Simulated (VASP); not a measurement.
# TeRh (P6_3/mmc) in VASP: further runs, part 2 of 2

VASP 6.6.1. The steps go on from the part before.

## (3) Single point, PBE

Input file INCAR:

```
PREC = Accurate
ENCUT = 220
EDIFF = 1E-6
ISMEAR = 0
SIGMA = 0.05
LREAL = False
LASPH = True
NELM = 100
ALGO = Normal
ISIF = 2
LWAVE = False
LCHARG = False
GGA = PE
ADDGRID = False
```

Input file KPOINTS:

```
regular mesh
0
Gamma
  2 2 1
```

Input file POSCAR:

```
TeRh
1.0
    3.9900000000      0.0000000000      0.0000000000
   -1.9950000000      3.4554413611      0.0000000000
    0.0000000000      0.0000000000      5.6600000000
Te Rh
2 2
Direct
    0.6666666667      0.3333333333      0.7500000000
    0.3333333333      0.6666666667      0.2500000000
    0.0000000000      0.0000000000      0.5000000000
    0.0000000000      0.0000000000      0.0000000000
```

Potentials or basis: VASP PAW PBE potentials, release 64 (Te, Rh_pv).

Run with:

```console
$ cat potpaw_PBE.64/Te/POTCAR potpaw_PBE.64/Rh_pv/POTCAR > POTCAR
$ mpirun -np 1 vasp_std > vasp.out
```

OUTCAR:

```text
PREC = Accurate
   ENCUT = 220
   EDIFF = 1E-6
   ISMEAR = 0
   LREAL = False
   LASPH = True
   NELM = 100
   ISIF = 2
   GGA = PE

 Found      2 irreducible k-points:

 Following reciprocal coordinates:
            Coordinates               Weight
  0.000000  0.000000  0.000000      1.000000
  0.500000  0.000000  0.000000      3.000000
   k-points           NKPTS =      2   k-points in BZ     NKDIM =      2   number of bands    NBANDS=     25
[... 132 lines left out ...]
  FORCE on cell =-STRESS in cart. coord.  units (eV):
  Direction    XX          YY          ZZ          XY          YZ          ZX
  --------------------------------------------------------------------------------------
  -------------------------------------------------------------------------------------
  Total       -5.7687705     -5.7687705     -8.6023132      0.0000000      0.0000000     -0.0000000
  in kB     -118.4407072   -118.4407072   -176.6171937      0.0000000      0.0000000     -0.0000000
  external PRESSURE =    -137.8328694 kB  Pullay stress =       0.0000000 kB

 VOLUME and BASIS-vectors are now :
 -----------------------------------------------------------------------------
  energy-cutoff  :      220.00
  volume of cell :       78.04
      direct lattice vectors                 reciprocal lattice vectors
     3.990000000  0.000000000  0.000000000     0.250626566  0.144699316  0.000000000
    -1.995000000  3.455441361  0.000000000     0.000000000  0.289398631  0.000000000
     0.000000000  0.000000000  5.660000000     0.000000000  0.000000000  0.176678445

 POSITION                                       TOTAL-FORCE (eV/Angst)
 -----------------------------------------------------------------------------------
      1.99500      1.15181      4.24500         0.000000     -0.000000      0.000000
     -0.00000      2.30363      1.41500        -0.000000      0.000000      0.000000
      0.00000      0.00000      2.83000        -0.000000      0.000000      0.000000
      0.00000      0.00000      0.00000        -0.000000      0.000000      0.000000
 -----------------------------------------------------------------------------------
    total drift:                               -0.000000      0.000000      0.000000

  FREE ENERGIE OF THE ION-ELECTRON SYSTEM (eV)
  ---------------------------------------------------
  free  energy   TOTEN  =       -22.5166218445 eV

  energy  without entropy=      -22.4973390546  energy(sigma->0) =      -22.50698045
```

OSZICAR:

```text
N       E                     dE             d eps       ncg     rms          rms(c)
DAV:   1     0.194419748065E+03    0.19442E+03   -0.16255E+04   132   0.833E+02
DAV:   2    -0.174521509557E+02   -0.21187E+03   -0.20881E+03   118   0.277E+02
DAV:   3    -0.227871157460E+02   -0.53350E+01   -0.53227E+01   111   0.465E+01
DAV:   4    -0.228623619053E+02   -0.75246E-01   -0.75203E-01   119   0.519E+00
DAV:   5    -0.228634661261E+02   -0.11042E-02   -0.11037E-02   112   0.574E-01    0.137E+01
DAV:   6    -0.225780711006E+02    0.28540E+00   -0.95137E-01   102   0.771E+00    0.672E+00
DAV:   7    -0.225248550247E+02    0.53216E-01   -0.20649E-01   110   0.239E+00    0.252E+00
DAV:   8    -0.225164098608E+02    0.84452E-02   -0.66312E-02   100   0.202E+00    0.516E-01
DAV:   9    -0.225164639415E+02   -0.54081E-04   -0.95225E-04   104   0.188E-01    0.358E-01
DAV:  10    -0.225166068915E+02   -0.14295E-03   -0.97076E-04   108   0.208E-01    0.310E-02
DAV:  11    -0.225166143460E+02   -0.74545E-05   -0.20833E-05   104   0.268E-02    0.155E-02
DAV:  12    -0.225166223135E+02   -0.79675E-05   -0.97067E-06   117   0.152E-02    0.677E-03
DAV:  13    -0.225166218445E+02    0.46893E-06   -0.17530E-07    53   0.275E-03
   1 F= -.22516622E+02 E0= -.22506980E+02  d E =-.192828E-01
```

stdout:

```text
POSCAR found type information on POSCAR TeRh
 POSCAR found :  2 types and       4 ions
 scaLAPACK will be used
 LDA part: xc-table for (Slater+PW92), standard interpolation
 POSCAR, INCAR and KPOINTS ok, starting setup
 FFT: planning ... GRIDC
 FFT: planning ... GRID_SOFT
 FFT: planning ... GRID
 WAVECAR not read
 entering main loop
```

Run time: 6.3 s. Hardware: 1 thread of Intel Xeon 6975P-C (Granite Rapids), shared host; peak memory 0.12 GiB.

The run converged, but a check on its numbers failed (symmetry, net force, bounds or a known fault of this set-up), so they aren't taken as properties of the crystal.

Caveat: the k mesh is coarse (spacing up to 1.11 Å⁻¹), so the values aren't converged; the cutoff lies under the usual one of these potentials, so the numbers hold a large basis-set error.

## (4) Single point, PBE

INCAR, as its differences from that of step 3:

```diff
@@ -1,3 +1,3 @@
 PREC = Accurate
-ENCUT = 220
+ENCUT = 340
 EDIFF = 1E-6
```

KPOINTS is that of step 3.

POSCAR is that of step 3.

Potentials or basis: VASP PAW PBE potentials, release 64 (Te, Rh_pv).

Run with:

```console
$ cat potpaw_PBE.64/Te/POTCAR potpaw_PBE.64/Rh_pv/POTCAR > POTCAR
$ mpirun -np 1 vasp_std > vasp.out
```

OUTCAR:

```text
PREC = Accurate
   ENCUT = 340
   EDIFF = 1E-6
   ISMEAR = 0
   LREAL = False
   LASPH = True
   NELM = 100
   ISIF = 2
   GGA = PE

 Found      2 irreducible k-points:

 Following reciprocal coordinates:
            Coordinates               Weight
  0.000000  0.000000  0.000000      1.000000
  0.500000  0.000000  0.000000      3.000000
   k-points           NKPTS =      2   k-points in BZ     NKDIM =      2   number of bands    NBANDS=     25
   number of dos      NEDOS =    301   number of ions     NIONS =      4
   total plane-waves  NPLWV =  20736
   dimension x,y,z NGX =    24 NGY =   24 NGZ =   36
   dimension x,y,z NGXF=    48 NGYF=   48 NGZF=   72
   ions per type =               2   2
   NGX,Y,Z   is equivalent  to a cutoff of  10.00, 10.00, 10.57 a.u.
   NGXF,Y,Z  is equivalent  to a cutoff of  20.00, 20.00, 21.15 a.u.
 SYSTEM =  unknown system
   PREC   = accura    normal or accurate (medium, high low for compatibility)
   ISTART =      0    job   : 0-new  1-cont  2-samecut
   ICHARG =      2    charge: 1-file 2-atom 10-const
   ISPIN  =      1    spin polarized calculation?
   LNONCOLLINEAR =      F non collinear calculations
   LSORBIT =      F    spin-orbit coupling
   LASPH  =      T    aspherical Exc in radial PAW
[... 61 lines left out ...]
      1     -36.2204      2.00000
      2     -35.9770      2.00000
      3     -35.8784      2.00000
      4     -35.8784      2.00000
      5     -35.8521      2.00000
      6     -35.8521      2.00000
[... 17 lines left out ...]
     24      13.6381      0.00000
     25      13.6381      0.00000

 k-point     2 :       0.5000    0.0000    0.0000
  band No.  band energies     occupation
      1     -36.2183      2.00000
      2     -35.9745      2.00000
      3     -35.8871      2.00000
      4     -35.8800      2.00000
      5     -35.8605      2.00000
      6     -35.8536      2.00000
[... 17 lines left out ...]
     24      13.8443      0.00000
     25      14.7125      0.00000

------------------------ aborting loop because EDIFF is reached ----------------------------------------

  FORCE on cell =-STRESS in cart. coord.  units (eV):
  Direction    XX          YY          ZZ          XY          YZ          ZX
  --------------------------------------------------------------------------------------
  -------------------------------------------------------------------------------------
  Total        2.1107090      2.1107090     -0.9598647      0.0000000      0.0000000      0.0000000
  in kB       43.3357275     43.3357275    -19.7073275      0.0000000      0.0000000      0.0000000
  external PRESSURE =      22.3213758 kB  Pullay stress =       0.0000000 kB

 VOLUME and BASIS-vectors are now :
 -----------------------------------------------------------------------------
  energy-cutoff  :      340.00
  volume of cell :       78.04
      direct lattice vectors                 reciprocal lattice vectors
     3.990000000  0.000000000  0.000000000     0.250626566  0.144699316  0.000000000
    -1.995000000  3.455441361  0.000000000     0.000000000  0.289398631  0.000000000
     0.000000000  0.000000000  5.660000000     0.000000000  0.000000000  0.176678445

 POSITION                                       TOTAL-FORCE (eV/Angst)
 -----------------------------------------------------------------------------------
      1.99500      1.15181      4.24500         0.000000      0.000000      0.000000
     -0.00000      2.30363      1.41500         0.000000     -0.000000      0.000000
      0.00000      0.00000      2.83000        -0.000000      0.000000      0.000000
      0.00000      0.00000      0.00000         0.000000      0.000000      0.000000
 -----------------------------------------------------------------------------------
    total drift:                               -0.000000      0.000000      0.000000

  FREE ENERGIE OF THE ION-ELECTRON SYSTEM (eV)
  ---------------------------------------------------
  free  energy   TOTEN  =       -22.7176816147 eV

  energy  without entropy=      -22.6983988247  energy(sigma->0) =      -22.70804022
```

It took 6.4 s on 1 thread of Intel Xeon 6975P-C (Granite Rapids), shared host; peak memory 0.14 GiB.

The run converged, but some of its settings lie outside the range that counts as converged, so its numbers aren't taken as properties of the crystal.

Results:

- Free energy: -22.7177 eV
- Pressure: 2.2 GPa
- Band gap on the k mesh: none (metal or under the smearing width)

Caveat: the k mesh is coarse (spacing up to 1.11 Å⁻¹), so the values aren't converged.

## (5) Single point, PBE

INCAR, as its differences from that of step 4:

```diff
@@ -1,3 +1,3 @@
 PREC = Accurate
-ENCUT = 340
+ENCUT = 400
 EDIFF = 1E-6
```

KPOINTS is that of step 4.

POSCAR is that of step 4.

Run with:

```console
$ cat potpaw_PBE.64/Te/POTCAR potpaw_PBE.64/Rh_pv/POTCAR > POTCAR
$ mpirun -np 1 vasp_std > vasp.out
```

It took 7.6 s on 1 thread of Intel Xeon 6975P-C (Granite Rapids), shared host; peak memory 0.16 GiB.

These settings aren't checked as converged: the numbers below hold their error.

Results:

| Quantity | Value |
| --- | --- |
| Free energy | -22.7212 eV |
| Pressure | 2.5 GPa |
| Band gap on the k mesh | none (metal or under the smearing width) |

Caveat: the k mesh is coarse (spacing up to 1.11 Å⁻¹), so the values aren't converged.
